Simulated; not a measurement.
Wanted: the native input for a run.

```
Task                : relaxation of cell and atoms
Functional          : PBEsol
Potentials or basis : all-electron LAPW, scalar-relativistic
Basis error allowed : 0.001 eV/atom
k mesh              : 8 × 8 × 8
Occupations         : fermi-dirac, width 0.05 eV
Spin                : no spin polarisation
```

The system is LiBr.

```
Br Li
1.0
     0.00000    2.75065    2.75065
     2.75065    0.00000    2.75065
     2.75065    2.75065    0.00000
Br Li
1 1
Direct
  0.50000 0.50000 0.50000
  0.00000 0.00000 0.00000
```

One way to write it, as run:

input.yaml

```yaml
crystal:
  lattice:
    - [0.0, 2.75065, 2.75065]
    - [2.75065, 0.0, 2.75065]
    - [2.75065, 2.75065, 0.0]
  atoms:
    - { symbol: Br, position: [0.5, 0.5, 0.5] }
    - { symbol: Li, position: [0.0, 0.0, 0.0] }
kpoints:
  mp_grid: { grid: [8, 8, 8] }
scf:
  occupations: { method: fermi_dirac, width: 0.05 }
hamiltonian:
  xc: pbesol
  pseudopotentials: { kind: all_electron, lapw: { basis_error: 0.001 } }
output:
  forces: true
  stress: true
relax:
  f_tol: 0.01
  max_steps: 60
  cell: {}
```

Potentials or basis: all-electron LAPW, scalar-relativistic.

Command:

```bash
$ dft run input.yaml --threads 1 --pin off --max-ram 3072MiB --backend cpu --events-out ev --progress --plain --runs-dir out
```

It gave:

```
Relaxed volume                         : 19.81 Å³/atom
Relaxed cell                           : a = 3.827 Å, b = 3.827 Å, c = 3.827 Å, α = 60.00°, β = 60.00°, γ = 60.00°
Space group after relaxing (to 0.05 Å) : Fm-3m (No. 225)
Energy gained by relaxing              : 4.3 meV/atom
Ionic steps                            : 3
Pressure after relaxing                : 0.0 GPa
Band gap on the k mesh                 : 4.98 eV
```

Run time: 5.1 s on 1 thread of AMD EPYC 7R13 Processor (Zen 3) (shared host), peak memory 0.27 GiB.
